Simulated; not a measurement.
Input file:

```yaml
crystal:
  lattice:
    - [9.9, 0.0, 0.0]
    - [0.0, 9.3, 0.0]
    - [0.0, 0.0, 3.5961664854]
  atoms:
    - { symbol: Ta, position: [0.4545938575, 0.5, 0.0], spin: 1.5 }
    - { symbol: C, position: [0.5454061425, 0.5, 0.5], spin: 0.5 }
basis:
  ecutwfc: 420
kpoints:
  mp_grid: { grid: [1, 1, 18] }
hamiltonian:
  xc: pbesol
scf:
  occupations: { method: gaussian, width: 0.05 }
output:
  forces: true
  stress: true
  eigenvalues: true
  populations: true
  write_density: true
  write_potential: true
  elf: true
  volumetric_format: npy
magnetization:
  spin_polarized: true
relax:
  adjacent_minimum: "off"
  f_tol: 0.01
  max_steps: 45
  cell: { fix: [a, b, alpha, beta, gamma], stress_tol: 0.03 }
```

Run as
```bash
dft run input.yaml --threads 2 --pin off --max-ram 5120MiB --backend cpu --events-out ev --progress --plain --runs-dir out
```

Computed with DFT PBEsol, scalar-relativistic, plane waves, PAW.

From the run's log, abridged:

```
Pseudopotentials: kind: paw
Pseudopotential: Ta, paw, valence charge 13, recommended cutoff 420 eV (normal)
Pseudopotential: C, paw, valence charge 4, recommended cutoff 420 eV (normal)
Functional definition: PBEsol
Crystal: 2 atoms, lattice volume = 331.099 Å³
Basis set: ecut = 420 eV, 6451 PW (Γ), exchange–correlation on 144×128×50 points (8 copies of the dense FFT grid, shifted against one another)
Bands: 14, of which v1, the nominal top of the filled ones, is band 9 counted from 1 (8 counted from 0)
Symmetry: 4 space group operations
Space group: Pmm2 (ITA 25), of the structure as read, at distance tolerance 6.9e-5 Å
Magnetic group: BNS 25.57 (UNI 155), of the structure as read, at distance tolerance 6.9e-5 Å
k-points: 10 of 18
Initial density: superposition of atomic densities (neutral atoms: chi_scale 0, normalization atom)
Starting moments: Σ|m| = 2 μB on 2 of 2 sites
Initial wavefunctions: pseudopotential atomic-orbital guess
Functional: x = pbesol(κ = 0.804, μ = 0.12345679), c = pbesol(β = 0.046)
SCF iter   1: F=—  HF=-10043.133635 eV  |F-HF|=—  |Δ(HF+E_count)|=         —  Δρ=2.18e-2 (↑1.45e-2 ↓2.18e-2) dr2=7.17e0  dr2_m=2.59e-1  M=1.000 μB ∫|m|=1.130 μB  β_m=0.30  ethr=3.10e-3  ⟨swp⟩=5.2  Hψ=1573  notcnv=0
Mixer restart at iter 1: flushing history
spin=Collinear: LDOS preconditioning applied to the charge; magnetization (m = ρ↑ − ρ↓) channel mixes plain (no charge-response kernel on spin).
SCF iter   2: F=—  HF=-10044.863086 eV  |F-HF|=—  |Δ(HF+E_count)|=    1.73e0  Δρ=1.53e-2 (↑1.09e-2 ↓1.53e-2) dr2=3.58e0  dr2_m=1.57e-1  M=1.000 μB ∫|m|=1.177 μB  β_m=0.62  ethr=3.10e-3  ⟨swp⟩=2.5  Hψ=647  notcnv=0  defer=20
spin=Collinear: Resta preconditioning applied to the charge; magnetization (m = ρ↑ − ρ↓) channel mixes plain (no charge-response kernel on spin).
SCF iter   3: F=—  HF=-10046.379628 eV  |F-HF|=—  |Δ(HF+E_count)|=    1.52e0  Δρ=4.25e-3 (↑4.25e-3 ↓3.96e-3) dr2=1.97e-1  dr2_m=2.95e-3  M=0.998 μB ∫|m|=1.213 μB  β_m=0.75  ethr=3.10e-3  ⟨swp⟩=3.9  Hψ=805  notcnv=0  defer=20
SCF iter   4: F=—  HF=-10046.446371 eV  |F-HF|=—  |Δ(HF+E_count)|=         —  Δρ=2.01e-3 (↑2.01e-3 ↓1.50e-3) dr2=7.53e-2  dr2_m=1.56e-3  M=1.000 μB ∫|m|=1.158 μB  β_m=0.75  ethr=1.16e-3  ⟨swp⟩=2.7  Hψ=613  notcnv=0  defer=26
SCF iter   5: F=—  HF=-10046.464069 eV  |F-HF|=—  |Δ(HF+E_count)|=   1.77e-2  Δρ=5.31e-4 (↑5.31e-4 ↓4.27e-4) dr2=4.44e-3  dr2_m=4.87e-5  M=1.000 μB ∫|m|=1.180 μB  β_m=0.67  ethr=4.43e-4  ⟨swp⟩=2.2  Hψ=515  notcnv=0  defer=26
SCF iter   6: F=—  HF=-10046.465948 eV  |F-HF|=—  |Δ(HF+E_count)|=   1.88e-3  Δρ=1.39e-4 (↑1.39e-4 ↓7.90e-5) dr2=1.25e-4  dr2_m=1.58e-5  M=1.000 μB ∫|m|=1.177 μB  β_m=0.84  ethr=2.61e-5  ⟨swp⟩=2.0  Hψ=432  notcnv=0  defer=26
SCF iter   7: F=—  HF=-10046.466064 eV  |F-HF|=—  |Δ(HF+E_count)|=   1.16e-4  Δρ=2.72e-5 (↑2.72e-5 ↓2.00e-5) dr2=9.15e-6  dr2_m=6.63e-7  M=1.000 μB ∫|m|=1.179 μB  β_m=0.90  ethr=7.38e-7  ⟨swp⟩=2.2  Hψ=390  notcnv=0  defer=26
SCF iter   8: F=—  HF=-10046.466070 eV  |F-HF|=—  |Δ(HF+E_count)|=   5.03e-6  Δρ=9.51e-6 (↑9.51e-6 ↓6.73e-6) dr2=1.23e-6  dr2_m=1.20e-7  M=1.000 μB ∫|m|=1.180 μB  β_m=0.92  ethr=5.38e-8  ⟨swp⟩=2.2  Hψ=410  notcnv=0  defer=26
SCF iter   9: F=—  HF=-10046.466069 eV  |F-HF|=—  |Δ(HF+E_count)|=   8.30e-8  Δρ=4.32e-6 (↑3.46e-6 ↓4.32e-6) dr2=1.41e-7  dr2_m=3.16e-8  M=1.000 μB ∫|m|=1.180 μB  β_m=0.89  ethr=7.24e-9  ⟨swp⟩=2.1  Hψ=414  notcnv=0  defer=26
SCF iter  10: F=—  HF=-10046.466069 eV  |F-HF|=—  |Δ(HF+E_count)|=   8.86e-8  Δρ=2.44e-6 (↑2.44e-6 ↓1.19e-6) dr2=2.10e-8  dr2_m=7.92e-9  M=1.000 μB ∫|m|=1.181 μB  β_m=0.94  ethr=8.32e-10  ⟨swp⟩=2.8  Hψ=436  notcnv=0  defer=26
SCF iter  11: F=—  HF=-10046.466069 eV  |F-HF|=—  |Δ(HF+E_count)|=   2.00e-8  Δρ=6.91e-7 (↑6.91e-7 ↓5.38e-7) dr2=7.37e-10  dr2_m=1.04e-9  M=1.000 μB ∫|m|=1.181 μB  β_m=0.97  ethr=1.23e-10  ⟨swp⟩=2.1  Hψ=359  notcnv=0  defer=26
SCF iter  12: F=-10046.466069 eV  HF=-10046.466069 eV  |F-HF|=1.89e-10  |Δ(HF+E_count)|=   1.22e-9  Δρ=1.57e-7 (↑1.57e-7 ↓1.28e-7) dr2=6.90e-11  dr2_m=4.84e-11  M=1.000 μB ∫|m|=1.181 μB  ethr=4.33e-12  ⟨swp⟩=12.3  Hψ=2040  notcnv=0
SCF 1 converged in 12 iterations: F = -10046.466069 eV  dr2 = 6.90e-11
relax step   1: F+E_penalty+E_count = -10046.46606936 eV  Δ(F+E_penalty+E_count) = +0.000e0 eV  max|allowed force component| = 1.309e0 eV/Å  Δτ_max = 0.0000 Å  P = -1.630 GPa  Ω = 331.099 Å³  fix = [a, b, alpha, beta, gamma]  reactions: a -0.616, b -0.004 GPa (12 SCF iters, dr2 threshold 1.00e-7 eV, accepted)
Crystal: 2 atoms, lattice volume = 314.642 Å³
Basis set: ecut = 420 eV, 6169 PW (Γ), exchange–correlation on 144×128×50 points (8 copies of the dense FFT grid, shifted against one another)
Initial density: handed on by an earlier stage of this run
Starting moments: Σ|m| = 2 μB on 2 of 2 sites; this step starts from the density that it was given
Initial wavefunctions: those handed on with the density
SCF iter   1: F=—  HF=-10046.678313 eV  |F-HF|=—  |Δ(HF+E_count)|=         —  Δρ=2.72e-3 (↑2.72e-3 ↓2.59e-3) dr2=1.08e-1  dr2_m=2.32e-3  M=0.994 μB ∫|m|=1.120 μB  β_m=0.30  ethr=6.35e-4  ⟨swp⟩=1.0  Hψ=2036  notcnv=0
spin=Collinear: Resta preconditioning applied to the charge; magnetization (m = ρ↑ − ρ↓) channel mixes plain (no charge-response kernel on spin).
SCF iter   2: F=—  HF=-10046.736057 eV  |F-HF|=—  |Δ(HF+E_count)|=   5.77e-2  Δρ=1.41e-3 (↑1.26e-3 ↓1.41e-3) dr2=2.38e-2  dr2_m=1.14e-3  M=0.995 μB ∫|m|=1.128 μB  β_m=0.42  ethr=6.35e-4  ⟨swp⟩=2.0  Hψ=461  notcnv=0
SCF iter   3: F=—  HF=-10046.763584 eV  |F-HF|=—  |Δ(HF+E_count)|=   2.75e-2  Δρ=4.88e-4 (↑3.48e-4 ↓4.88e-4) dr2=1.39e-3  dr2_m=2.48e-4  M=0.998 μB ∫|m|=1.132 μB  β_m=0.53  ethr=1.40e-4  ⟨swp⟩=2.2  Hψ=483  notcnv=0
SCF iter   4: F=—  HF=-10046.766973 eV  |F-HF|=—  |Δ(HF+E_count)|=   3.39e-3  Δρ=1.68e-4 (↑1.23e-4 ↓1.68e-4) dr2=1.15e-4  dr2_m=3.16e-5  M=0.998 μB ∫|m|=1.132 μB  β_m=0.64  ethr=8.18e-6  ⟨swp⟩=2.0  Hψ=501  notcnv=0  defer=5
SCF iter   5: F=—  HF=-10046.767162 eV  |F-HF|=—  |Δ(HF+E_count)|=   1.89e-4  Δρ=3.10e-5 (↑2.78e-5 ↓3.10e-5) dr2=4.55e-6  dr2_m=1.81e-6  M=0.999 μB ∫|m|=1.131 μB  β_m=0.76  ethr=6.77e-7  ⟨swp⟩=2.2  Hψ=432  notcnv=0  defer=7
SCF iter   6: F=—  HF=-10046.767165 eV  |F-HF|=—  |Δ(HF+E_count)|=   2.53e-6  Δρ=1.13e-5 (↑1.13e-5 ↓9.56e-6) dr2=9.19e-7  dr2_m=1.94e-7  M=0.999 μB ∫|m|=1.130 μB  β_m=0.77  ethr=2.67e-8  ⟨swp⟩=2.6  Hψ=472  notcnv=0  defer=7
SCF iter   7: F=—  HF=-10046.767166 eV  |F-HF|=—  |Δ(HF+E_count)|=   8.99e-7  Δρ=4.23e-6 (↑4.23e-6 ↓3.70e-6) dr2=1.23e-8  dr2_m=4.19e-8  M=0.999 μB ∫|m|=1.130 μB  β_m=0.89  ethr=5.40e-9  ⟨swp⟩=2.5  Hψ=400  notcnv=0  defer=7
SCF iter   8: F=-10046.767166 eV  HF=-10046.767166 eV  |F-HF|=1.12e-9  |Δ(HF+E_count)|=   5.08e-8  Δρ=1.06e-6 (↑1.06e-6 ↓8.63e-7) dr2=1.85e-9  dr2_m=2.44e-9  M=0.999 μB ∫|m|=1.130 μB  β_m=0.94  ethr=7.26e-11  ⟨swp⟩=9.6  Hψ=1836  notcnv=0
SCF iter   9: F=-10046.767166 eV  HF=-10046.767166 eV  |F-HF|=1.20e-10  |Δ(HF+E_count)|=   4.56e-9  Δρ=2.93e-7 (↑2.14e-7 ↓2.93e-7) dr2=6.73e-10  dr2_m=1.06e-10  M=0.999 μB ∫|m|=1.129 μB  ethr=1.09e-11  ⟨swp⟩=6.1  Hψ=1502  notcnv=0
   ...
Mixer restart at iter 7: flushing history
SCF iter   8: F=—  HF=-10046.917883 eV  |F-HF|=—  |Δ(HF+E_count)|=   1.86e-4  Δρ=1.56e-4 (↑1.56e-4 ↓1.22e-4) dr2=3.33e-5  dr2_m=4.93e-5  M=0.592 μB ∫|m|=0.774 μB  β_m=0.47  ethr=2.02e-7  ⟨swp⟩=2.0  Hψ=449  notcnv=0
SCF iter   9: F=—  HF=-10046.918086 eV  |F-HF|=—  |Δ(HF+E_count)|=   2.03e-4  Δρ=1.43e-4 (↑1.43e-4 ↓1.09e-4) dr2=3.45e-5  dr2_m=4.00e-5  M=0.576 μB ∫|m|=0.760 μB  β_m=0.09  ethr=1.96e-7  ⟨swp⟩=2.2  Hψ=501  notcnv=0
SCF iter  10: F=—  HF=-10046.918202 eV  |F-HF|=—  |Δ(HF+E_count)|=   1.16e-4  Δρ=1.04e-4 (↑1.04e-4 ↓8.33e-5) dr2=1.05e-5  dr2_m=2.23e-5  M=0.567 μB ∫|m|=0.751 μB  β_m=0.62  ethr=1.96e-7  ⟨swp⟩=2.0  Hψ=435  notcnv=0
SCF iter  11: F=—  HF=-10046.918233 eV  |F-HF|=—  |Δ(HF+E_count)|=   3.09e-5  Δρ=1.55e-4 (↑1.55e-4 ↓1.25e-4) dr2=1.04e-4  dr2_m=4.46e-5  M=0.548 μB ∫|m|=0.726 μB  β_m=1.00  ethr=6.16e-8  ⟨swp⟩=3.3  Hψ=620  notcnv=0  recentre
SCF iter  12: F=—  HF=-10046.918113 eV  |F-HF|=—  |Δ(HF+E_count)|=   1.21e-4  Δρ=1.48e-4 (↑1.48e-4 ↓1.16e-4) dr2=4.74e-5  dr2_m=4.26e-5  M=0.575 μB ∫|m|=0.757 μB  β_m=0.37  ethr=6.16e-8  ⟨swp⟩=3.2  Hψ=591  notcnv=0
SCF iter  13: F=—  HF=-10046.918330 eV  |F-HF|=—  |Δ(HF+E_count)|=   2.17e-4  Δρ=3.64e-5 (↑3.64e-5 ↓2.77e-5) dr2=2.89e-6  dr2_m=2.43e-6  M=0.557 μB ∫|m|=0.736 μB  β_m=0.89  ethr=6.16e-8  ⟨swp⟩=3.0  Hψ=505  notcnv=0
SCF iter  14: F=—  HF=-10046.918334 eV  |F-HF|=—  |Δ(HF+E_count)|=   4.04e-6  Δρ=2.64e-5 (↑2.64e-5 ↓2.13e-5) dr2=2.21e-6  dr2_m=1.35e-6  M=0.553 μB ∫|m|=0.731 μB  β_m=0.79  ethr=1.70e-8  ⟨swp⟩=2.9  Hψ=479  notcnv=0
SCF iter  15: F=—  HF=-10046.918338 eV  |F-HF|=—  |Δ(HF+E_count)|=   4.25e-6  Δρ=4.86e-6 (↑4.86e-6 ↓3.39e-6) dr2=8.09e-8  dr2_m=3.86e-8  M=0.555 μB ∫|m|=0.732 μB  β_m=0.90  ethr=1.30e-8  ⟨swp⟩=2.0  Hψ=416  notcnv=0
SCF iter  16: F=—  HF=-10046.918339 eV  |F-HF|=—  |Δ(HF+E_count)|=   1.34e-7  Δρ=2.84e-6 (↑2.84e-6 ↓2.44e-6) dr2=2.84e-8  dr2_m=1.58e-8  M=0.555 μB ∫|m|=0.732 μB  β_m=0.93  ethr=4.76e-10  ⟨swp⟩=2.2  Hψ=385  notcnv=0
SCF iter  17: F=—  HF=-10046.918339 eV  |F-HF|=—  |Δ(HF+E_count)|=   5.52e-8  Δρ=1.51e-6 (↑1.51e-6 ↓1.32e-6) dr2=7.31e-9  dr2_m=4.76e-9  M=0.555 μB ∫|m|=0.732 μB  β_m=0.96  ethr=1.67e-10  ⟨swp⟩=2.0  Hψ=365  notcnv=0
SCF iter  18: F=—  HF=-10046.918339 eV  |F-HF|=—  |Δ(HF+E_count)|=   1.72e-8  Δρ=2.30e-7 (↑2.30e-7 ↓8.93e-8) dr2=2.36e-10  dr2_m=5.13e-11  M=0.555 μB ∫|m|=0.732 μB  β_m=0.97  ethr=4.30e-11  ⟨swp⟩=2.0  Hψ=417  notcnv=0
SCF iter  19: F=—  HF=-10046.918339 eV  |F-HF|=—  |Δ(HF+E_count)|=   3.69e-7  Δρ=2.20e-7 (↑2.20e-7 ↓1.58e-7) dr2=2.98e-10  dr2_m=7.52e-11  M=0.555 μB ∫|m|=0.732 μB  β_m=0.97  ethr=1.39e-12  ⟨swp⟩=4.0  Hψ=604  notcnv=0
SCF iter  20: F=—  HF=-10046.918339 eV  |F-HF|=—  |Δ(HF+E_count)|=   2.84e-9  Δρ=9.79e-8 (↑9.79e-8 ↓6.95e-8) dr2=6.05e-11  dr2_m=1.49e-11  M=0.555 μB ∫|m|=0.732 μB  β_m=0.98  ethr=1.39e-12  ⟨swp⟩=2.3  Hψ=382  notcnv=0
SCF iter  21: F=—  HF=-10046.918339 eV  |F-HF|=—  |Δ(HF+E_count)|=  2.98e-10  Δρ=9.95e-9 (↑9.83e-9 ↓9.95e-9) dr2=7.09e-13  dr2_m=6.69e-14  M=0.555 μB ∫|m|=0.732 μB  β_m=0.97  ethr=1.00e-12  ⟨swp⟩=2.1  Hψ=361  notcnv=0
SCF iter  22: F=-10046.918339 eV  HF=-10046.918339 eV  |F-HF|=7.28e-12  |Δ(HF+E_count)|=  2.73e-11  Δρ=4.72e-9 (↑4.72e-9 ↓2.81e-9) dr2=2.26e-13  dr2_m=1.79e-14  M=0.555 μB ∫|m|=0.732 μB  ethr=1.00e-12  ⟨swp⟩=4.2  Hψ=1099  notcnv=0
SCF 7 converged in 22 iterations: F = -10046.918339 eV  dr2 = 2.26e-13
relax step   7: F+E_penalty+E_count = -10046.91833898 eV  Δ(F+E_penalty+E_count) = -7.957e-4 eV  max|allowed force component| = 5.808e-2 eV/Å  Δτ_max = 0.0090 Å  P = -0.072 GPa  Ω = 290.927 Å³  energy of the carried Pulay correction = +4.669e-3 eV  fix = [a, b, alpha, beta, gamma]  reactions: a -0.051, b -0.012 GPa (22 SCF iters, accepted)
Crystal: 2 atoms, lattice volume = 290.000 Å³
Basis set: ecut = 420 eV, 5661 PW (Γ), exchange–correlation on 144×128×50 points (8 copies of the dense FFT grid, shifted against one another)
SCF iter   1: F=—  HF=-10046.918621 eV  |F-HF|=—  |Δ(HF+E_count)|=         —  Δρ=1.35e-4 (↑1.35e-4 ↓1.34e-4) dr2=1.87e-4  dr2_m=9.70e-6  M=0.554 μB ∫|m|=0.730 μB  β_m=0.65  ethr=9.43e-7  ⟨swp⟩=3.0  Hψ=1893  notcnv=0
spin=Collinear: Resta preconditioning applied to the charge; magnetization (m = ρ↑ − ρ↓) channel mixes plain (no charge-response kernel on spin).
SCF iter   2: F=—  HF=-10046.918716 eV  |F-HF|=—  |Δ(HF+E_count)|=   9.50e-5  Δρ=5.38e-5 (↑4.08e-5 ↓5.38e-5) dr2=1.80e-5  dr2_m=1.62e-6  M=0.553 μB ∫|m|=0.730 μB  β_m=0.44  ethr=9.43e-7  ⟨swp⟩=2.0  Hψ=368  notcnv=0
SCF iter   3: F=—  HF=-10046.918755 eV  |F-HF|=—  |Δ(HF+E_count)|=   3.95e-5  Δρ=3.02e-5 (↑2.57e-5 ↓3.02e-5) dr2=5.19e-6  dr2_m=8.67e-7  M=0.553 μB ∫|m|=0.730 μB  β_m=0.72  ethr=1.06e-7  ⟨swp⟩=2.0  Hψ=369  notcnv=0
SCF iter   4: F=—  HF=-10046.918790 eV  |F-HF|=—  |Δ(HF+E_count)|=   3.53e-5  Δρ=1.39e-5 (↑1.39e-5 ↓9.38e-6) dr2=1.81e-6  dr2_m=1.28e-7  M=0.553 μB ∫|m|=0.730 μB  β_m=0.86  ethr=3.05e-8  ⟨swp⟩=2.6  Hψ=432  notcnv=0
SCF iter   5: F=—  HF=-10046.918799 eV  |F-HF|=—  |Δ(HF+E_count)|=   8.11e-6  Δρ=9.16e-6 (↑9.16e-6 ↓4.32e-6) dr2=5.69e-7  dr2_m=7.54e-8  M=0.553 μB ∫|m|=0.731 μB  β_m=0.89  ethr=1.06e-8  ⟨swp⟩=3.2  Hψ=512  notcnv=0
SCF iter   6: F=—  HF=-10046.918799 eV  |F-HF|=—  |Δ(HF+E_count)|=   2.21e-7  Δρ=3.95e-6 (↑3.95e-6 ↓2.43e-6) dr2=2.73e-8  dr2_m=2.42e-8  M=0.553 μB ∫|m|=0.731 μB  β_m=0.94  ethr=3.35e-9  ⟨swp⟩=2.1  Hψ=355  notcnv=0
SCF iter   7: F=-10046.918799 eV  HF=-10046.918799 eV  |F-HF|=7.41e-8  |Δ(HF+E_count)|=   1.74e-7  Δρ=2.26e-6 (↑2.26e-6 ↓1.87e-6) dr2=9.55e-8  dr2_m=2.11e-9  M=0.553 μB ∫|m|=0.731 μB  β_m=0.97  ethr=1.60e-10  ⟨swp⟩=7.2  Hψ=1725  notcnv=0
SCF iter   8: F=-10046.918799 eV  HF=-10046.918799 eV  |F-HF|=1.79e-9  |Δ(HF+E_count)|=   9.83e-9  Δρ=7.96e-7 (↑7.96e-7 ↓4.94e-7) dr2=4.14e-9  dr2_m=6.01e-10  M=0.553 μB ∫|m|=0.731 μB  β_m=0.99  ethr=1.60e-10  ⟨swp⟩=6.0  Hψ=1517  notcnv=0
SCF iter   9: F=-10046.918799 eV  HF=-10046.918799 eV  |F-HF|=4.26e-10  |Δ(HF+E_count)|=   3.05e-9  Δρ=2.98e-7 (↑2.98e-7 ↓1.64e-7) dr2=6.98e-10  dr2_m=6.15e-11  M=0.553 μB ∫|m|=0.731 μB  ethr=2.44e-11  ⟨swp⟩=5.5  Hψ=1419  notcnv=0
SCF 8 converged in 9 iterations: F = -10046.918799 eV  dr2 = 6.98e-10
relax step   8: F+E_penalty+E_count = -10046.91879896 eV  Δ(F+E_penalty+E_count) = -4.600e-4 eV  max|allowed force component| = 4.943e-3 eV/Å  Δτ_max = 0.0012 Å  P = -0.005 GPa  Ω = 290.000 Å³  energy of the carried Pulay correction = +4.784e-3 eV  fix = [a, b, alpha, beta, gamma]  reactions: a -0.013, b -0.012 GPa (9 SCF iters, dr2 threshold 2.00e-7 eV, accepted)
Basis set: ecut = 420 eV, 5661 PW (Γ), exchange–correlation on 144×128×48 points (8 copies of the dense FFT grid, shifted against one another)
Initial wavefunctions: pseudopotential atomic-orbital guess (no wavefunctions were taken with the density)
SCF iter   1: F=—  HF=-10046.916702 eV  |F-HF|=—  |Δ(HF+E_count)|=         —  Δρ=6.84e-5 (↑6.84e-5 ↓4.69e-5) dr2=4.09e-5  dr2_m=8.33e-7  M=0.553 μB ∫|m|=0.731 μB  β_m=0.65  ethr=4.86e-7  ⟨swp⟩=3.2  Hψ=2456  notcnv=0
spin=Collinear: Resta preconditioning applied to the charge; magnetization (m = ρ↑ − ρ↓) channel mixes plain (no charge-response kernel on spin).
SCF iter   2: F=—  HF=-10046.916735 eV  |F-HF|=—  |Δ(HF+E_count)|=   3.33e-5  Δρ=4.88e-5 (↑4.88e-5 ↓4.43e-5) dr2=5.17e-5  dr2_m=1.20e-7  M=0.554 μB ∫|m|=0.732 μB  β_m=0.31  ethr=2.41e-7  ⟨swp⟩=2.0  Hψ=409  notcnv=0
SCF iter   3: F=—  HF=-10046.916756 eV  |F-HF|=—  |Δ(HF+E_count)|=   2.11e-5  Δρ=2.12e-5 (↑2.09e-5 ↓2.12e-5) dr2=2.20e-6  dr2_m=2.19e-8  M=0.553 μB ∫|m|=0.732 μB  β_m=0.63  ethr=2.41e-7  ⟨swp⟩=2.0  Hψ=387  notcnv=0
SCF iter   4: F=—  HF=-10046.916779 eV  |F-HF|=—  |Δ(HF+E_count)|=   2.33e-5  Δρ=1.12e-5 (↑1.12e-5 ↓6.10e-6) dr2=1.27e-6  dr2_m=3.73e-8  M=0.553 μB ∫|m|=0.732 μB  β_m=0.82  ethr=1.29e-8  ⟨swp⟩=2.2  Hψ=373  notcnv=0
SCF iter   5: F=—  HF=-10046.916782 eV  |F-HF|=—  |Δ(HF+E_count)|=   2.59e-6  Δρ=4.79e-6 (↑4.79e-6 ↓1.83e-6) dr2=2.64e-7  dr2_m=1.41e-8  M=0.553 μB ∫|m|=0.732 μB  β_m=0.77  ethr=7.47e-9  ⟨swp⟩=2.0  Hψ=367  notcnv=0
SCF iter   6: F=—  HF=-10046.916782 eV  |F-HF|=—  |Δ(HF+E_count)|=   9.84e-8  Δρ=1.59e-6 (↑1.59e-6 ↓8.68e-7) dr2=7.74e-9  dr2_m=3.41e-9  M=0.553 μB ∫|m|=0.732 μB  β_m=0.88  ethr=1.55e-9  ⟨swp⟩=2.0  Hψ=361  notcnv=0
SCF iter   7: F=—  HF=-10046.916782 eV  |F-HF|=—  |Δ(HF+E_count)|=   7.02e-9  Δρ=6.03e-7 (↑6.03e-7 ↓3.27e-7) dr2=1.44e-9  dr2_m=5.14e-10  M=0.553 μB ∫|m|=0.732 μB  β_m=0.94  ethr=4.56e-11  ⟨swp⟩=2.6  Hψ=447  notcnv=0
SCF iter   8: F=—  HF=-10046.916782 eV  |F-HF|=—  |Δ(HF+E_count)|=  4.51e-10  Δρ=1.37e-7 (↑1.37e-7 ↓1.05e-7) dr2=7.04e-11  dr2_m=3.07e-11  M=0.553 μB ∫|m|=0.731 μB  β_m=0.97  ethr=8.46e-12  ⟨swp⟩=2.6  Hψ=425  notcnv=0
SCF iter   9: F=—  HF=-10046.916782 eV  |F-HF|=—  |Δ(HF+E_count)|=   7.35e-9  Δρ=3.31e-8 (↑3.23e-8 ↓3.31e-8) dr2=7.90e-12  dr2_m=1.96e-12  M=0.553 μB ∫|m|=0.731 μB  β_m=0.99  ethr=1.00e-12  ⟨swp⟩=3.8  Hψ=525  notcnv=0
SCF iter  10: F=-10046.916782 eV  HF=-10046.916782 eV  |F-HF|=1.82e-12  |Δ(HF+E_count)|=  6.00e-11  Δρ=2.80e-8 (↑2.80e-8 ↓1.56e-8) dr2=2.37e-12  dr2_m=9.70e-13  M=0.553 μB ∫|m|=0.731 μB  ethr=1.00e-12  ⟨swp⟩=6.5  Hψ=1214  notcnv=0
SCF 9 converged in 10 iterations: F = -10046.916782 eV  dr2 = 2.37e-12
WARN: The output density's exchange-correlation potential varies sharply where the density is thin. Do not read a vacuum level from v_tot or v_xc, or from such a field of the output density. On a cell that repeats whose density bears no net charge and no dipole along the vacuum's axis use v_es (v_loc + v_h of the components); under efield.dipole_correction with no amplitude use v_es + v_field, which holds any external_charges[].barrier, or the levels of the report's work_function block, which leave it out; under a non-zero efield.amplitude the vacuum is tilted and has no level; on a cell that repeats and bears such a dipole with no correction it is tilted too, and efield.dipole_correction wi ...
SCF converged after 10 iterations
Magnetization: 0.5533 μB (8.7767 up, 8.2233 down)
Absolute magnetization: 0.7340 μB (∫|ρ↑−ρ↓|, with the PAW one-centre terms)
Spin contamination: 0.0742 ħ² per cell (⟨S²⟩ above its minimum at these occupations)
Per-site moments (μB) at R_I (Å): [(0.13510218, 0.78654271), (0.01975373, 0.78654271)]
Free energy (F): -10046.916782 eV
Harris-Foulkes:  -10046.916782 eV  (|F-HF|=1.82e-12)
Internal energy: -10046.914977 eV  (E = F + TS)
E sigma→0 (E₀):  -10046.915880 eV
Entropy (-TS):   -0.001805 eV (-0.902 meV/atom)
Fermi energy:    -2.676786 eV
--- Per-component energies (eV) ---
  E_band       = -425.932694
  E_kinetic    = 445.645227
  E_local      = -3445.345139  (includes V_loc(G=0)·N_el)
  E_nonlocal   = 47.343466
  E_hartree    = 1450.965586
  E_xc         = -258.421571
  E_vxc        = -254.716585  (∫ρ·V_xc dr)
  E_paw        = -8367.248897  (= ΣΔE_a)
  E_vpaw       = -120.790975  (= ΣTr[D̂ρ^β])
  E_aug_tail   = 0.000140  (compensation charges beyond the density's cutoff)
  E_ewald      = 79.911464
  E_core_change = 0.234747  (= ΣΔE_core)
  E_smearing   = -0.001805  (= −TS)
--- Forces (eV/Å), atoms counted from 1 ---
  atom   1  Ta    -0.00501005     0.00000000     0.00000000
  atom   2  C      0.00501084     0.00000000     0.00000000
--- Stress (GPa, compression-positive) ---
       -0.021766       0.000000       0.000000
        0.000000      -0.019167       0.000000
        0.000000       0.000000      -0.005400
  P = ⅓ Tr σ = -0.0154 GPa (-0.154 kbar)
--- Band table (eV; the first three rows and the last of 20) ---
  k-point 0 ↑: bands = ["-71.1187", "-37.8915", "-37.8027", "-37.3565", "-12.7613", "-6.1717", "-5.4037", "-4.6512", "-3.8049", "-2.3853", "-1.9260", "-0.7583", "1.3177", "2.0907"]
  k-point 1 ↑: bands = ["-71.1183", "-37.8904", "-37.8017", "-37.3696", "-12.7084", "-6.1365", "-5.4527", "-4.6643", "-3.7518", "-2.3083", "-2.0432", "-0.6191", "1.3522", "2.0937"]
  k-point 2 ↑: bands = ["-71.1168", "-37.8874", "-37.7987", "-37.4069", "-12.5582", "-6.0598", "-5.5230", "-4.7123", "-3.6223", "-2.2667", "-2.0914", "-0.3101", "1.4292", "2.0290"]
  k-point 9 ↓: bands = ["-70.9625", "-37.6701", "-37.6444", "-37.4909", "-11.3363", "-5.5135", "-5.2858", "-2.4168", "-2.1287", "-1.7373", "-1.5114", "-0.3460", "1.6158", "2.3091"]
--- Relaxed structure (8 steps of the walk, 7 accepted, 1 SCFs on fresh bases) ---
  F+E_penalty+E_count = -10046.91678204 eV   max|allowed force component| = 5.010e-3 eV/Å   (the final SCF, on the basis selected at the relaxed cell)
  cell:  # Å, volume = 290.0003 Å³
    - [9.9, 0.0, 0.0]
    - [0.0, 9.3, 0.0]
    - [0.0, 0.0, 3.14978104]
  atoms:
    - { symbol: Ta, position: [0.44571018, 0.5, 0.0] }
    - { symbol: C, position: [0.55428981, 0.5, 0.5] }
--- Löwdin populations: 2 sites ---
  site symbol q [e]    m [muB]
     0     Ta     12.3542     0.5459
     1      C      4.5127     0.0228
  spilling = 0.007829 (of n_electrons = 17.000000)
```

The relaxation met its thresholds.

Time: 83 s on 2 threads of Intel(R) Xeon(R) Platinum 8259CL CPU @ 2.50GHz (Skylake/Cascade Lake), with other jobs on the host, peak memory 0.62 GiB.

Spin-orbit coupling is left out, which matters for the bands of heavy elements.